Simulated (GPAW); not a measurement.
Crystal: Mo3Pt.

```
Pt Mo
1.0
     3.97398    0.00000    0.00000
     0.00000    3.97398    0.00000
     0.00000    0.00000    3.97398
Pt Mo
1 3
Direct
  0.00000 0.00000 0.00000
  0.50000 0.50000 0.00000
  0.50000 0.00000 0.50000
  0.00000 0.50000 0.50000
```

The cell comes from a database or a generator and needn't be the stable form of this composition.

```yaml
Program: GPAW 26.7.0
Task: relaxation of cell and atoms
Functional: PBEsol
Dispersion: D3
Potentials_or_basis: PAW data sets generated in the run's folder for this functional
Cutoff: 600 eV
Basis: pw
k_mesh: 7 × 7 × 7
Occupations: fermi-dirac, width 0.05 eV
Spin: no spin polarisation
```

At the start: pressure -16.3 GPa; volume 15.69 Å³/atom.

Task: Where does the relaxation end?

Result: Over 4 steps the energy falls by 51.4 meV/atom and the volume is 14.73 Å³/atom (-6.1 %); space group Pm-3m (No. 221, to 0.05 Å).

Step by step:
```
step  energy change (eV)  largest force (eV/Å)  pressure (GPa)  volume (Å³)
   1              0.0000                0.0000          -16.33        62.76
   2             -0.0953                0.0000          -12.36        61.69
   3             -0.2046                0.0000            1.13        58.70
   4             -0.2056                0.0000           -0.06        58.93
```

Final structure:
```cif
data_structure
_symmetry_space_group_name_H-M 'P 1'
_symmetry_Int_Tables_number 1
_cell_length_a 3.8915
_cell_length_b 3.8915
_cell_length_c 3.8915
_cell_angle_alpha 90.000
_cell_angle_beta 90.000
_cell_angle_gamma 90.000
_cell_volume 58.93
loop_
_atom_site_label
_atom_site_type_symbol
_atom_site_fract_x
_atom_site_fract_y
_atom_site_fract_z
_atom_site_occupancy
Pt1 Pt 0.00000 0.00000 0.00000 1
Mo1 Mo 0.50000 0.50000 0.00000 1
Mo2 Mo 0.50000 0.00000 0.50000 1
Mo3 Mo 0.00000 0.50000 0.50000 1
```

Caveat: the real-space grid changes only in steps as the cell moves; pairwise dispersion overbinds metals, which lowers pressure and volume.

Run time: the PBEsol+D3 cell relaxation behind this (4 atoms in its input) took 3 min of wall time on one thread of Arm Neoverse V1. The host was shared with other jobs.
